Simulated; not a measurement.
TiPbO3:

```xyz
5
Lattice="3.8796 0.0000 0.0000 0.0000 3.8796 0.0000 0.0000 0.0000 4.2859" Properties=species:S:1:pos:R:3 pbc="T T T"
Pb    0.0000    0.0000    0.5297
Ti    1.9398    1.9398    2.4966
O     1.9398    1.9398    4.2678
O     1.9398    0.0000    2.1179
O     0.0000    1.9398    2.1179
```

The cell is a database's computed one.

Program: an electronic-structure code. Alike in all runs: no spin polarisation; cell as given.

**Question.** Order these runs on this cell by their band gap on the k mesh, lowest first.
A. level LC-wPBE; potentials or basis JTH PAW; k mesh 4 × 4 × 3; cutoff (eV) 1800; smearing cold 0.05 eV; other keys scf.occupations.method = cold; scf.occupations.width = 0.05; …; mesh quality coarse
B. level revPBE0; potentials or basis built-in PAW; k mesh 4 × 4 × 4; cutoff (eV) 420; smearing cold 0.025 eV; points for each segment of the path 4; mesh quality not flagged
C. level LDA+U; potentials or basis built-in PAW; U Ti d U = 5.0 eV; k mesh 7 × 7 × 6; cutoff (eV) 420; smearing fixed; hubbard projectors atomic; double counting fll (the default); other keys basis.xc_grid = 2; mesh quality not flagged

**Answer.** C (2.47 eV), B (3.70 eV), A (7.85 eV).


A k mesh can miss the band edges, odd and even meshes differently.

Time and hardware: 3 timed runs behind this (inputs of 5 atoms) needed 5.5 s to 9.6 min of wall time each, on 2 threads of Arm Neoverse V2. Among them: revPBE0 band structure, 3.6 min. Launch command: `dft run input.yaml --threads 2 --pin off --max-ram 5120MiB --backend cpu --events-out ev --progress --plain --runs-dir out`. The hosts were shared, and the program was a development build.
